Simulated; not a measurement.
Superlattices of relaxed bulk AlRu (Pm-3m, 13.18 Å³/atom, gap on the mesh 0.00 eV) and TiRu in the same structure; m/n counts planes of the exchanged element, first for AlRu. Cell and atoms are relaxed, and the formation energy counts from both relaxed end members.

Method: DFT PBEsol, scalar-relativistic, plane waves, PAW.

Cutoff 420 eV, Gaussian smearing of 0.10 eV, energies at zero smearing, symmetry of each start kept, no spin polarisation.

| start | atoms | k mesh | formation energy (meV/atom) | volume (Å³/atom) |
| --- | --- | --- | --- | --- |
| 4/4 along [001] | 16 | 12×12×2 | -18.3 | 13.68 |
| 1/3 along [001] | 8 | 12×12×4 | -38.1 | 13.90 |
| 1/1 along [110] | 4 | 12×8×8 | -45.9 | 13.62 |
| 1/2 along [001] | 6 | 12×12×4 | -41.3 | 13.82 |

Zero in every row: gap on the mesh (eV).

Small energy differences in metals hang on the k mesh (about 10 mJ/m² or 1 to 2 meV/atom on the mesh of the relaxation).

Cost: 4 runs of about 23 core-minutes in all, on Arm Neoverse V1 (shared hosts).